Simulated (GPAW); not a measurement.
Crystal: PbO (Litharge).

```
CELL_PARAMETERS angstrom
3.99000 0.00000 0.00000
0.00000 3.99000 0.00000
0.00000 0.00000 5.01000
ATOMIC_POSITIONS crystal
Pb 0.50000 0.00000 0.76000
Pb 0.00000 0.50000 0.24000
O 0.50000 0.50000 0.00000
O 0.00000 0.00000 0.00000
```

Base run:

```yaml
Program: GPAW 26.7.0
Functional: r2SCAN
Potentials_or_basis: GPAW PAW data sets (gpaw-data 1.2.1)
Cutoff: 800 eV
Basis: pw
k_mesh: 5 × 5 × 4
Occupations: fermi-dirac, width 0.05 eV
Spin: no spin polarisation
```

Its results: pressure -0.7 GPa; largest force 0.408 eV/Å.

The run is repeated on the same cell with these changes: functional from r2SCAN to PBE; cutoff from 800 eV to 650 eV. What comes out?

Pressure 1.2 GPa; largest force 0.079 eV/Å.

Caveats: the PAW data sets were made with another functional, which shifts forces and pressure a little (some runs); the cutoff is short for stress and forces, so pressures can be off by a GPa or more (some runs).

Wall time of the runs with 4 atoms in the input: PBE single point, 85 s; r2SCAN band structure, 27 min. They ran on one thread of Intel Xeon at 2.5 GHz (Skylake/Cascade Lake). This isn't a like-for-like benchmark. The hosts were shared, so the times are rough.
